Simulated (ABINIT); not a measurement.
Runs of ABINIT 10.8.3 (patched build) on ZrO2. The structure is cubic, space group Fm-3m (No. 225). Conventional cell: a = 5.090 Å, b = 5.090 Å, c = 5.090 Å, α = 90.00°, β = 90.00°, γ = 90.00°. Zr (site symmetry m-3m) has 8 O at 2.20 Å as nearest neighbours. O (site symmetry -43m) has 4 Zr at 2.20 Å as nearest neighbours. Measurements of this composition are mostly on another form, of space group No. 14.

```csv
level,potentials or basis,k mesh,cutoff (eV),fine-grid cutoff,share of exact exchange,most SCF steps,mesh quality,gap on the mesh (eV),pressure (GPa)
r2SCAN,JTH PAW PBE v2.0,9 × 9 × 9,762,1360.57 eV,-,-,not flagged,3.93,-1.2
r2SCAN,unnamed-code NC r2SCAN,9 × 9 × 9,1524,-,-,-,not flagged,3.93,-0.3
r2SCAN,PseudoDojo NC SR PBE v0.4.1 standard,9 × 9 × 9,1361,-,-,-,not flagged,3.85,-1.1
PBE0,SPMS NC PBE v1.0,3 × 3 × 3,952,-,0.35,60,coarse,7.35,-
PBE0,SPMS NC PBE v1.0,3 × 3 × 3,952,-,0.15,60,coarse,5.33,-
PBE0,SPMS NC PBE v1.0,3 × 3 × 3,952,-,0.25,60,coarse,6.33,-
r2SCAN,SG15 NC PBE v1.2,9 × 9 × 9,1361,-,-,-,not flagged,3.99,(a)
PBE0,SPMS NC PBE v1.0,3 × 3 × 3,952,-,0.5,60,coarse,(d),-
r2SCAN,"unnamed-code PAW PBE default generated set, frozen core",9 × 9 × 9,517,1034.03 eV,-,-,not flagged,3.94,(c)
PBE0,SPMS NC PBE v1.0,3 × 3 × 3,952,-,0.05,60,coarse,(b),-
```

Alike in all rows: task single point; no spin polarisation; cell as given; smearing fermi-dirac 0.05 eV.

Q: Fill in the values left out.

A: (a) -0.6; (b) 4.36; (c) -0.4; (d) 8.92.

Caveats: some runs use coarse meshes; the potentials were made for another functional, which shifts forces and pressure (some runs); an odd mesh through Γ misses points on the zone boundary, where band edges often lie (some runs); exact exchange is summed on a coarse mesh, which widens gaps by tenths of an eV (some runs); the PAW data sets were made with another functional, which shifts forces and pressure a little (some runs); a meta-GGA on potentials with a model core is unreliable (some runs).

A k mesh can miss the band edges, and the runs leave out spin-orbit coupling on Zr.

Wall-clock times with 3 atoms in the input: r2SCAN single point (5 runs), 19 s to 2.1 min each on 4 MPI ranks of AMD EPYC 9R45 (Zen 5); PBE0 single point (5 runs), 3.2 to 8.4 min each on 4 MPI ranks of Arm Neoverse V1. Launch command: `mpirun --bind-to none -np 4 abinit run.abi > log 2>&1`. Each time covers all that its run computed. The hosts were shared, so the times are rough.
